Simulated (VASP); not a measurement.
The system is TaF3.

```
Ta F
1.0
     3.90120    0.00000    0.00000
     0.00000    3.90120    0.00000
     0.00000    0.00000    3.90120
Ta F
1 3
Direct
  0.00000 0.00000 0.00000
  0.00000 0.00000 0.50000
  0.00000 0.50000 0.00000
  0.50000 0.00000 0.00000
```

```yaml
Program: VASP 6.6.1
Task: relaxation of cell and atoms
Functional: RPBE
Potentials_or_basis: VASP PAW PBE potentials, release 64 (Ta_pv, F)
Cutoff: 600 eV
k_mesh: 5 × 5 × 5
Occupations: fermi-dirac, width 0.05 eV
Spin: no spin polarisation
```

At the start: pressure 29.5 GPa; volume 14.84 Å³/atom.

Q: How do energy, volume and symmetry change on relaxing?

A: Over 4 steps the energy falls by 242.9 meV/atom and the volume is 18.01 Å³/atom (+21.3 %); space group Pm-3m (No. 221, to 0.05 Å).

Step by step:
```csv
step,energy change (eV),largest force (eV/Å),pressure (GPa),volume (Å³)
1,0.0000,0.0000,29.46,59.37
2,-0.3584,0.0000,-12.18,86.05
3,-0.9713,0.0000,-0.33,72.30
4,-0.9716,0.0000,0.03,72.02
```

Final structure:
```
Ta F
1.0
     4.16062    0.00000    0.00000
     0.00000    4.16062    0.00000
     0.00000    0.00000    4.16062
Ta F
1 3
Cartesian
  0.0000 0.0000 0.0000
  0.0000 0.0000 2.0803
  0.0000 2.0803 0.0000
  2.0803 0.0000 0.0000
```

Caveat: the volume moved by over 15 % at a fixed basis, so the end points are rough; the PAW data sets were made with another functional, which shifts forces and pressure a little.

Time and hardware: the RPBE cell relaxation behind this (4 atoms in its input) took 25 s of wall time on one MPI rank of AMD EPYC 9R45 (Zen 5). Launch command: `mpirun -np 1 vasp_std > vasp.out`. The host was shared with other jobs.
